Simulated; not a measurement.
## Quadrupolar parameters in Ba₃Nb₂ZnO₉

The cell is a Materials Project structure (computed, not necessarily an observed phase), atoms as given.

```cif
data_Ba3Nb2ZnO9
_symmetry_space_group_name_H-M 'P-3m1'
_symmetry_Int_Tables_number 164
_cell_length_a 5.8714
_cell_length_b 5.8714
_cell_length_c 7.2118
_cell_angle_alpha 90.000
_cell_angle_beta 90.000
_cell_angle_gamma 120.000
loop_
_atom_site_label
_atom_site_type_symbol
_atom_site_symmetry_multiplicity
_atom_site_Wyckoff_symbol
_atom_site_fract_x
_atom_site_fract_y
_atom_site_fract_z
Ba1 Ba 2 d 0.6667 0.3333 0.3345
Ba3 Ba 1 a 0.0000 0.0000 0.0000
Nb Nb 2 d 0.3333 0.6667 0.1773
Zn Zn 1 b 0.0000 0.0000 0.5000
O7 O 6 i 0.8280 0.1720 0.6755
O13 O 3 e 0.5000 0.0000 0.0000
```

One atom of each set is listed.

The numbers come from a DFT calculation (PBE, plane waves and PAW (field gradients read without the response of the frozen cores, which leaves them typically 4 to 6 % off), scalar-relativistic, 420 eV cutoff, Γ-centred 5×5×3 k-points, Fermi–Dirac smearing 0.02 eV).

Conventions: |V_zz| ≥ |V_yy| ≥ |V_xx|, η = (V_xx − V_yy)/V_zz, C_Q = eQV_zz/h. ν_Q = 3|C_Q|/[2I(2I − 1)].

135Ba: I = 3/2, Q = 153.0 mb; Nb-93: I = 9/2, Q = -320.0 mb; Zn-67: I = 5/2, Q = 122.0 mb; 17O: I = 5/2, Q = -25.58 mb. Quadrupole moments are those of Pyykkö's year-2017 table.

Question: Which values are expected at the nuclei?

Answer: 

| site | atoms | first shell | C_Q (MHz) | η | ν_Q (MHz) |
| --- | --- | --- | --- | --- | --- |
| Ba1 | 2 | 12 O at 2.94–2.96 Å | 1.50 | 0.00 | 0.751 |
| Ba3 | 1 | 12 O at 2.92–2.94 Å | -1.29 | 0.00 | 0.645 |
| Nb | 2 | 6 O at 1.95–2.12 Å | -6.91 | 0.00 | 0.288 |
| Zn | 1 | 6 O at 2.16 Å | -0.965 | 0.00 | 0.145 |
| O7 | 6 | 1 Nb at 1.95 Å, 1 Zn at 2.16 Å, angle 177°; also 4 Ba at 2.92–2.96 Å | -1.27 | 0.00 | 0.191 |
| O13 | 3 | 2 Nb at 2.12 Å, angle 180°; also 4 Ba at 2.94–2.95 Å | -1.35 | 0.06 | 0.203 |

An axis of threefold or higher order runs through Ba1, Ba3, Nb and Zn, so V_zz lies along it and η is zero. At O7 V_zz points along the line of its two bonds (within 11°).

The largest force is 0.5 eV/Å, so the atoms aren't at the calculated equilibrium and relaxing them would move these values. Without spin–orbit coupling (the program notes it for Ba and Nb) the gradients can shift by some per cent, and by up to a factor of two, as the program warns.

Time and hardware: the run behind this (15 atoms in its input) took 9.2 s on one thread of AMD EPYC 9R14 (Zen 4), with a peak memory of 0.62 GiB. Launch command: `dft run input.yaml --threads 1 --pin off --max-ram 3072MiB --backend cpu --events-out ev --progress --plain --runs-dir out`. The host was shared with other jobs. The program was a development build.
